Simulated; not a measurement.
**YSb: convergence with LAPW's basis error target**

An exercise on one series of results from a longer session: the logs are not shown, and one member is left open.

The COD entry's cell or inner coordinates are ideal or old and differ from later refinements, so a difference from it is no clean test against experiment.

Program: an electronic-structure code. Level of theory: DFT, PBE, all-electron LAPW, scalar-relativistic. These are calculated values, not measurements.

**The system as given**

It takes space group Fm-3m (No. 225, cubic). The conventional cell has a = 6.190 Å, b = 6.190 Å, c = 6.190 Å, α = 90.00°, β = 90.00°, γ = 90.00°. Y (site symmetry m-3m) is surrounded by 6 Sb at 3.10 Å. Sb (site symmetry m-3m) is surrounded by 6 Y at 3.10 Å.

Coordinates:

```cif
data_structure
_symmetry_space_group_name_H-M 'Fm-3m'
_symmetry_Int_Tables_number 225
_cell_length_a 6.1900
_cell_length_b 6.1900
_cell_length_c 6.1900
_cell_angle_alpha 90.000
_cell_angle_beta 90.000
_cell_angle_gamma 90.000
_cell_volume 237.18
loop_
_atom_site_label
_atom_site_type_symbol
_atom_site_symmetry_multiplicity
_atom_site_Wyckoff_symbol
_atom_site_fract_x
_atom_site_fract_y
_atom_site_fract_z
_atom_site_occupancy
Y1 Y 4 b 0.50000 0.00000 0.00000 1
Sb1 Sb 4 a 0.00000 0.00000 0.00000 1
```

The file gives the conventional cell by its symmetry; the runs use the cell typed in the input.

The cell comes from a crystallographic database entry that wasn't checked; take it as a given geometry, which may be far from equilibrium.

Atoms are numbered in the order of the input: Y1, Sb2.

The first run:

Input file input.yaml:

```yaml
crystal:
  lattice:
    - [0.0, 3.095, 3.095]
    - [3.095, 0.0, 3.095]
    - [3.095, 3.095, 0.0]
  atoms:
    - { symbol: "Y", position: [0.5, 0.5, 0.5] }
    - { symbol: Sb, position: [0.0, 0.0, 0.0] }
kpoints:
  mp_grid: { grid: [11, 11, 11] }
scf:
  occupations: { method: fermi_dirac, width: 0.03 }
hamiltonian:
  xc: pbe
  pseudopotentials: { kind: all_electron, lapw: { basis_error: 0.03 } }
output:
  forces: true
  stress: true
  eigenvalues: true
```

On the command line:

```console
$ dft run input.yaml --threads 1 --pin off --max-ram 2048MiB --backend cpu --events-out ev --progress --plain --runs-dir out
```

Among the steps run: With basis error target 0.03 eV/atom; With basis error target 0.01 eV/atom; With basis error target 0.003 eV/atom; With basis error target 0.0001 eV/atom.

One of the session's tables, all rows but one given; the rest of the session is left out.

It belongs to the step «The sweep in one table». 

```
basis error target (eV/atom)  pressure (GPa)
                        0.03            0.47
                        0.01               ?
                       0.003            0.41
                      0.0001            0.41
```

Estimate the missing values for basis error target (eV/atom) = 0.01.

Worked estimate for «pressure (GPa)». A straight line through the neighbours (0.03, 0.47) and (0.003, 0.41) gives 0.47 + (0.41 − 0.47) × (0.01 − 0.03) / (0.003 − 0.03) = 0.43; a parabola fitted to 3 rows on both sides gives 0.42.

As computed: pressure (GPa): 0.43. In «pressure (GPa)» the line misses by 0.00 and the parabola by -0.01.

Energies are those extrapolated to zero smearing.

Timing: 4 timed runs behind this (inputs of 2 atoms) needed 6 to 22 s of wall time each, on one thread of Arm Neoverse V2. The hosts were shared, and the program was a development build.
